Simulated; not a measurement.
## HC: what changed settings do

All trials start from this input:

```yaml
crystal:
  lattice:
    - [2.5281676507, 0.0, 0.0]
    - [-1.2640838253, 2.1894574105, 0.0]
    - [0.0, 0.0, 4.8734453]
  atoms:
    - { symbol: H, position: [0.33333333, 0.66666667, 0.77382808] }
    - { symbol: H, position: [0.66666667, 0.33333333, 0.22617192] }
    - { symbol: C, position: [0.33333333, 0.66666667, 0.54708427] }
    - { symbol: C, position: [0.66666667, 0.33333333, 0.45291573] }
basis:
  ecutwfc: 420
kpoints:
  mp_grid: { grid: [12, 12, 6] }
hamiltonian:
  xc: pbe
scf:
  occupations: { method: gaussian, width: 0.1 }
output:
  forces: true
  stress: true
  eigenvalues: true
```

Command:

```bash
dft run input.yaml --threads 1 --pin off --max-ram 1331MiB --backend cpu --events-out ev --progress --plain --runs-dir out
```

The run converges in 6 SCF iterations on 100 irreducible k-points: pressure 2.62 GPa, largest force 0.125 eV/Å, gap on the sampled k-points 3.40 eV.

The inputs are trials, many of them unsound on purpose. Their numbers show the effect of the settings and aren't properties of the material. Each trial's input is given as a difference from the reference's; energies are extrapolated to zero smearing where there is one, and pressure is positive in compression. Charged cells sit in a uniform background, and their pressures hang on that convention.

Trial 1:

```diff
 basis:
+  ecutrho_ratio: 10
 kpoints:
-  mp_grid: { grid: [12, 12, 6] }
+  mp_grid: { grid: [3, 3, 1] }
 hamiltonian:
-  xc: pbe
+  xc: pw92
 scf:
+  mixing: { algorithm: anderson, beta: 0.14, ndim: 4, preconditioner: ldos }
+  initial_density: { chi_scale: 0, normalization: atom }
+  max_iter: 4
 output:
+  populations: true
+magnetization:
+  spin_polarized: true
+  initial_magnetization: 0.0
+  spin_locking: { lock_magnetization: hard }
```

What happens?

It warns that no starting moments were given; that the SCF threshold is loose for the stress. The run stops unconverged after 4 SCF iterations:

```text
Error: did not converge after 4 iterations: dr2 = 7.41e-2 (threshold 1.00e-7), under the density mixer `anderson`; raise `scf.max_iter`, which need not help a stalled SCF, or adjust the mixing (`scf.mixing`) or, under a smearing, its width (`scf.occupations.width`, in either direction: another width is another result) …
```

Next try, with these keys changed back:

```diff
 scf:
-  max_iter: 4
+  max_iter: 99
```

The run converges in 12 SCF iterations on 3 irreducible k-points: pressure -4.31 GPa, largest force 1.468 eV/Å, gap on the sampled k-points 5.39 eV, cell moment 0.00 μB. It warns that no starting moments were given; that the SCF threshold is loose for the stress.

Trial 2:

```diff
 crystal:
   atoms:
-    - { symbol: C, position: [0.66666667, 0.33333333, 0.45291573] }
+    - { symbol: C, position: [0.6666666667, 0.3333333333, 0.45291573], spin: 2.0 }
+total_charge: -0.5
 kpoints:
-  mp_grid: { grid: [12, 12, 6] }
+  mp_grid: { grid: [3, 3, 1], shift: [0.27, 0.28, 0.14] }
 hamiltonian:
-  xc: pbe
+  xc: pbesol
 scf:
-  occupations: { method: gaussian, width: 0.1 }
+  occupations: { method: cold, width: 0.73 }
+  lower_state_search: "off"
 output:
+  populations: true
+  dos: { projected: true }
+magnetization:
+  spin_polarized: true
+  magnetic_field: 100
```

How does this run end?

The run converges in 17 SCF iterations on 9 irreducible k-points: pressure -2.33 GPa (with the neutralising background of the charged cell), largest force 0.520 eV/Å, no gap, cell moment 0.33 μB (in the typed magnetic field). It warns that the state wasn't tested for a lower one; that the mesh lowers the symmetry.

Trial 3:

```diff
+total_charge: -1
 scf:
+  n_extra_bands: 2.5
+  max_iter: 61
```

How does this run end?

The program refuses the input:

```text
Error: YAML parse error: error: line 20 column 18: invalid u64
```

Next try, with these keys changed back:

```diff
 scf:
-  n_extra_bands: 2.5
```

The run converges in 8 SCF iterations on 100 irreducible k-points: pressure -1.80 GPa (with the neutralising background of the charged cell), largest force 0.848 eV/Å, no gap.

Trial 4:

```diff
 basis:
-  ecutwfc: 420
+  ecutwfc: 500
 kpoints:
-  mp_grid: { grid: [12, 12, 6] }
+  mp_grid: { grid: [3, 3, 2], shift: [0.25, 0.25, 0.25] }
 hamiltonian:
-  xc: pbe
+  xc: r2scan
 scf:
+  n_extra_bands: 8
+magnetization:
+  spin_polarized: true
```

What happens?

The run converges in 7 SCF iterations on 18 irreducible k-points: pressure -0.75 GPa, largest force 0.154 eV/Å, gap on the sampled k-points 5.68 eV, cell moment 0.00 μB. It warns that no starting moments were given; that the mesh lowers the symmetry.

Trial 5 (volume scaled):

```diff
 crystal:
   lattice:
-    - [2.5281676507, 0.0, 0.0]
-    - [-1.2640838253, 2.1894574105, 0.0]
-    - [0.0, 0.0, 4.8734453]
+    - [2.5858329345, 0.0, 0.0]
+    - [-1.2929164672, 2.2393970112, 0.0]
+    - [0.0, 0.0, 4.9846043073]
 kpoints:
+  band_path: { path: [[0, 0, 0], [0.5, 0, 0], [0.5, 0.5, 0.5]], npoints: 4 }
```

How does this run end?

The run converges in 6 SCF iterations on 100 irreducible k-points: energy 10.6 meV per atom above the reference, pressure -9.22 GPa, largest force 0.633 eV/Å, gap on the sampled k-points 3.46 eV.

Trial 6 (left-handed cell):

```diff
 crystal:
   lattice:
-    - [2.5281676507, 0.0, 0.0]
-    - [-1.2640838253, 2.1894574105, 0.0]
-    - [0.0, 0.0, 4.8734453]
+    - [-1.2640838253, 2.1894574105, 0.0]
+    - [2.5281676507, 0.0, 0.0]
+    - [0.0, 0.0, 4.8734453]
   atoms:
-    - { symbol: H, position: [0.33333333, 0.66666667, 0.77382808] }
-    - { symbol: H, position: [0.66666667, 0.33333333, 0.22617192] }
-    - { symbol: C, position: [0.33333333, 0.66666667, 0.54708427] }
-    - { symbol: C, position: [0.66666667, 0.33333333, 0.45291573] }
+    - { symbol: H, position: [0.6666666667, 0.3333333333, 0.77382808] }
+    - { symbol: H, position: [0.3333333333, 0.6666666667, 0.22617192] }
+    - { symbol: C, position: [0.6666666667, 0.3333333333, 0.54708427] }
+    - { symbol: C, position: [0.3333333333, 0.6666666667, 0.45291573] }
 basis:
-  ecutwfc: 420
+  ecutwfc: 390
 kpoints:
-  mp_grid: { grid: [12, 12, 6] }
+  mp_grid: { grid: [3, 3, 1], shift: [0.5, 0.5, 0.5] }
 hamiltonian:
-  xc: pbe
+  xc: pbesol
 scf:
+  max_iter: 55
 output:
+  dos: { method: smearing }
```

What does the program give?

The run converges in 6 SCF iterations on 4 irreducible k-points: pressure 2.94 GPa, largest force 0.531 eV/Å, gap on the sampled k-points 5.10 eV. It warns that the cutoff lies under the recommended one, 420 eV for these potentials; that the mesh lowers the symmetry.

Cost: 8 of the runs behind this (inputs of 4 atoms; 1 unconverged or failed) lasted 0.27 to 1.6 s of wall time each (median 1.2 s), on one thread (processor not recorded). For example: PBEsol single point (2 runs), 0.33 to 1.3 s each; PBE single point (3 runs), 1 to 1.6 s each; r2SCAN single point, 1.5 s. This isn't a like-for-like benchmark. The program was a development build.
